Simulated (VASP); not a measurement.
Wanted: the native input for a VASP 6.6.1 run.

```
Task                   : relaxation of cell and atoms
Functional             : r2SCAN
Potentials or basis    : VASP PAW PBE potentials, release 64 (Si, O)
Cutoff                 : 600 eV
k mesh                 : 6 × 6 × 4
Occupations            : gaussian, width 0.02 eV
Spin                   : no spin polarisation
Ladder                 : gaps
Further INCAR settings : ALGO = Normal; EDIFF = 1e-06; IBRION = 2; EDIFFG = -0.02; NSW = 40; ISIF = 3
```

The structure of SiO2 lies in POSCAR:

```
SiO2
1.0
    4.9165578074      0.0000000000      0.0000000000
   -2.4582789037      4.2578639604      0.0000000000
    0.0000000000      0.0000000000      5.4316252501
Si O
3 6
Direct
    0.4687982300      0.0000000000      0.6666666667
    0.5312017700      0.5312017700      0.0000000000
    0.0000000000      0.4687982300      0.3333333333
    0.7314397900      0.1445383600      0.4521804000
    0.8554616400      0.5869014300      0.1188470667
    0.4130985700      0.2685602100      0.7855137333
    0.2685602100      0.4130985700      0.2144862667
    0.5869014300      0.8554616400      0.8811529333
    0.1445383600      0.7314397900      0.5478196000
```

The cell comes from a database or a generator and needn't be the stable form of this composition.

These files were run (other wordings do the same):

INCAR

```
SYSTEM = SiO2
PREC = Accurate
ENCUT = 600
EDIFF = 1E-6
ISMEAR = 0
SIGMA = 0.02
LREAL = .FALSE.
LASPH = .TRUE.
NELM = 100
ALGO = Normal
ISIF = 3
LWAVE = .FALSE.
LCHARG = .FALSE.
METAGGA = R2SCAN
LMIXTAU = .TRUE.
IBRION = 2
NSW = 40
EDIFFG = -0.02
KPAR = 4
```

KPOINTS

```
Automatic mesh
0
G
  6 6 4
  0 0 0
```

Potentials or basis: VASP PAW PBE potentials, release 64 (Si, O).

The run is started by

```sh
$ cat potpaw_PBE.64/Si/POTCAR potpaw_PBE.64/O/POTCAR > POTCAR
$ mpirun -np 4 vasp_std > vasp.out
```

Results of the run:

| Item | Value |
| --- | --- |
| Pressure after relaxing | 0.0 GPa |
| Largest force after relaxing | 0.018 eV/Å |
| Band gap on the k mesh | 6.60 eV, indirect (least direct gap 6.91 eV) |

Caveat: the relaxation stopped at its first step, so nothing moved; the PAW data sets were made with another functional, which shifts forces and pressure a little.

Wall time 67 s on 4 MPI ranks on Intel(R) Xeon(R) 6975P-C (Granite Rapids), on a shared host, peak memory 0.31 GiB a rank.
